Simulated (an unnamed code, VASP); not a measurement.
## SnS2: VASP beside the unnamed code

The input run.py:

```python
from ase.calculators.vasp import Vasp
from ase.dft.bandgap import bandgap
from ase.io import read

atoms = read('SnS2.xyz')
calc = Vasp(
    directory='calc',
    xc='pbe',
    pp='PBE',
    setups='materialsproject',
    prec='Accurate',
    encut=520,
    ediff=1e-06,
    ismear=0,
    sigma=0.05,
    lreal=False,
    lasph=True,
    nelm=60,
    algo='Normal',
    isif=2,
    lwave=False,
    lcharg=True,
    lelf=True,
    lvhar=True,
    kpts=[8, 8, 3],
    gamma=True,
)
atoms.calc = calc

print('energy (eV):', atoms.get_potential_energy())
print('free energy (eV):', atoms.get_potential_energy(force_consistent=True))
print('forces (eV/A):')
print(atoms.get_forces())
print('stress (eV/A^3, Voigt):', atoms.get_stress())
print('Fermi level (eV):', calc.get_fermi_level())
gap, top, bottom = bandgap(calc)
print('band gap (eV):', gap, 'from (spin, k, band)', top, 'to', bottom)
```

The input SnS2.xyz:

```xyz
6
Lattice="3.6758468805 0.0000000000 0.0000000000 -1.8379234402 3.1833767789 0.0000000000 0.0000000000 0.0000000000 12.3389486200" Properties=species:S:1:pos:R:3 pbc="T T T"
Sn     1.8379234405      1.0611255929      1.5424928307
Sn    -0.0000000002      2.1222511860      7.7119671407
S      0.0000000000      0.0000000000      6.2507609591
S      0.0000000000      0.0000000000      0.0812866491
S     -0.0000000002      2.1222511860      3.0033509306
S      1.8379234405      1.0611255929      9.1728252406
```

input.yaml

```yaml
crystal:
  lattice:
    - [3.6758468805, 0.0, 0.0]
    - [-1.8379234402, 3.1833767789, 0.0]
    - [0.0, 0.0, 12.33894862]
  atoms:
    - { symbol: Sn, position: [0.6666666667, 0.3333333333, 0.12501007] }
    - { symbol: Sn, position: [0.3333333333, 0.6666666667, 0.62501007] }
    - { symbol: S, position: [0.0, 0.0, 0.50658781] }
    - { symbol: S, position: [0.0, 0.0, 0.00658781] }
    - { symbol: S, position: [0.3333333333, 0.6666666667, 0.24340412] }
    - { symbol: S, position: [0.6666666667, 0.3333333333, 0.74340412] }
hamiltonian:
  xc: pbe
  pseudopotentials: { kind: paw }
kpoints:
  mp_grid: { grid: [8, 8, 3] }
scf:
  occupations: { method: gaussian, width: 0.05 }
output:
  forces: true
  stress: true
  eigenvalues: true
```

Measurements of this composition are mostly on another form, of space group No. 164.

Alike in both runs: task single point; functional PBE; k mesh 8 × 8 × 3; occupations gaussian, width 0.05 eV; no spin polarisation.

|  | VASP | unnamed code |
| --- | --- | --- |
| version | VASP 6.6.1 | unnamed code |
| potentials or method | VASP PAW PBE potentials, release 64 (Sn_d, S) | unnamed-code PAW |
| plane-wave cutoff (eV) | 520 | 420 |
| valence electrons in the cell | 52 | 52 |

The unnamed code gave:

* gap on the k mesh at the Fermi level (eV): 1.41
* least direct gap on the mesh (eV): 1.64
* pressure (GPa): 2.2
* largest component of the traceless stress (GPa): 0.22
* rms of the force components (eV/Å): 0.109

Task: Estimate VASP's values.

Result: gap on the k mesh at the Fermi level (eV): 1.42; least direct gap on the mesh (eV): 1.63; pressure (GPa): 2.1; largest component of the traceless stress (GPa): 0.24; rms of the force components (eV/Å): 0.106.

Atom by atom the forces differ by 0.003 eV/Å (rms over components). The functional is the same, so the differences come from potentials, cutoffs and numerics.

Caveats: spin-orbit coupling is left out, which moves the levels of the heavy elements; this functional lacks dispersion, which binds the layers, so the pressure and a relaxed spacing across them are unreliable; an odd mesh through Γ misses points on the zone boundary, where band edges often lie (VASP); odd divisions of the mesh miss points on the zone boundary, where band edges often lie, so the gap on the mesh can be too wide (unnamed code).

How long it took:

|  | VASP | unnamed code |
| --- | --- | --- |
| wall time | not given | 1.9 s |
| run on | 1 core | 2 threads |
| processor | Intel Xeon Platinum 8375C (Ice Lake) | AMD EPYC 9R45 (Zen 5) |
| launch command | `python run.py` | `dft run input.yaml --threads 2 --pin off --max-ram 5632MiB --backend cpu --events-out ev --progress --plain --runs-dir out` |

Each time is that of a single run on a shared host, so it is rough. A time includes anything else that the run computed. The unnamed code was a development build. These times show the scale of the cost.
